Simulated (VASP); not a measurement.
The system is HCl.

```
Cl H
1.0
     0.00000    2.67500    2.85500
     2.51500    0.00000    2.85500
     2.51500    2.67500    0.00000
Cl H
1 1
Direct
  0.50000 0.50000 0.50000
  0.00000 0.00000 0.00000
```

- Program: VASP 6.6.1
- Task: single point
- Functional: PBE
- Potentials or basis: VASP PAW PBE potentials, release 64 (Cl, H)
- Cutoff: 520 eV
- k mesh: 9 × 9 × 9
- Occupations: fermi-dirac, width 0.05 eV
- Spin: no spin polarisation

On this cell: pressure -9.3 GPa; largest force under 0.003 eV/Å; band gap on the k mesh none (metal or under the smearing width).

The same run follows on a disturbed copy (atoms moved at random, drawn with an rms of 0.05 Å):

```
Cl H
1.0
     0.00000    2.67500    2.85500
     2.51500    0.00000    2.85500
     2.51500    2.67500    0.00000
Cl H
1 1
Cartesian
  2.5149 2.6799 2.8138
  0.0286 0.0064 0.0460
```

Question: What does the disturbed cell give?

Answer: The energy (extrapolated to zero smearing) moves by -4.7 meV/atom; pressure -9.3 GPa; largest force 0.241 eV/Å; band gap on the k mesh none (metal or under the smearing width).

Forces on the atoms (eV/Å):
```
Cl  -0.187 -0.006 -0.151
H    0.187  0.006  0.151
```

Stress tensor (GPa, compression positive):
```
-14.48   0.00   0.08
  0.00  -8.40   0.00
  0.08   0.00  -4.92
```

The energy falls, though the first cell shows no forces: that form is unstable against this distortion, unless noise or another electronic state is at work.

Of two timed runs behind this (PBE single point; inputs of 2 atoms), the shorter took 35 s of wall time and the longer 1.9 min, on one MPI rank of Intel Xeon Platinum 8488C (Sapphire Rapids). Launch command: `mpirun -np 1 vasp_std > vasp.out`. The hosts were shared with other jobs, which can slow a run.
